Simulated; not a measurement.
A crystal relaxed with r2SCAN has space group Pnnm (No. 58) and a = 4.698 Å, b = 10.671 Å, c = 3.964 Å.

```
atom  site       x       y       z
  Xx    4g  0.1236  0.1194  0.0000
   S    4g  0.9580  0.3445  0.0000
```

r2SCAN gives an indirect gap of 1.78 eV, from Γ–X (0.69 of the way from Γ) to Y–Γ (0.45 of the way from Y); the least direct gap is 2.11 eV at Y–Γ (0.50 of the way from Y). HSE06 gives an indirect gap of 2.19 eV, from Γ–X (0.69 of the way from Γ) to Y–Γ (0.45 of the way from Y); the least direct gap is 2.53 eV at Y–Γ (0.50 of the way from Y). With PBE0 the valence top lies at Γ–X (0.69 of the way from Γ) and the conduction bottom at Y–Γ (0.45 of the way from Y), 2.80 eV higher; the smallest vertical gap, at Y–Γ (0.50 of the way from Y), is 3.13 eV. Meshes: r2SCAN 6×4×6, HSE06 4×2×4, PBE0 4×2×4. r2SCAN's ε∞ is 6.8, 9.5 and 7.2 along x, y and z.

**Question.** Which element is Xx?
A. B
B. In
C. Tl
D. Ga

**Answer.** B. Xx is In: an 8-atom cell of InS started from a crystallographic database. In has 3 S at 2.53–2.56 Å and 1 In at 2.80 Å; S has 3 In at 2.53–2.56 Å.

(Simulation; spin polarisation is off.)

No spin-orbit coupling is included; it can move band edges with weight on the heavy atoms by tenths of an eV.

Where an edge lies off the special points, it is a point of the mesh or the k point where a search put PBE's edge or least direct gap, reused for the other functionals, whose own edges may lie a little apart.

The meshes of the hybrids are coarse, so their gaps aren't converged to the digits shown.

Time and hardware: 8 timed runs behind this (inputs of 8 atoms) needed 8.8 s to 2.2 min of wall time each (median 42 s), on 4 threads of Intel Xeon Platinum 8488C (Sapphire Rapids). Among them: PBE band structure, 12 s; r2SCAN single point, 13 s; PBE relaxation, 29 s; r2SCAN relaxation, 55 s; PBE0 single point, 2.2 min; HSE06 single point, 2.2 min. This isn't a like-for-like benchmark. The hosts were shared, so the times are rough. The program was a development build.
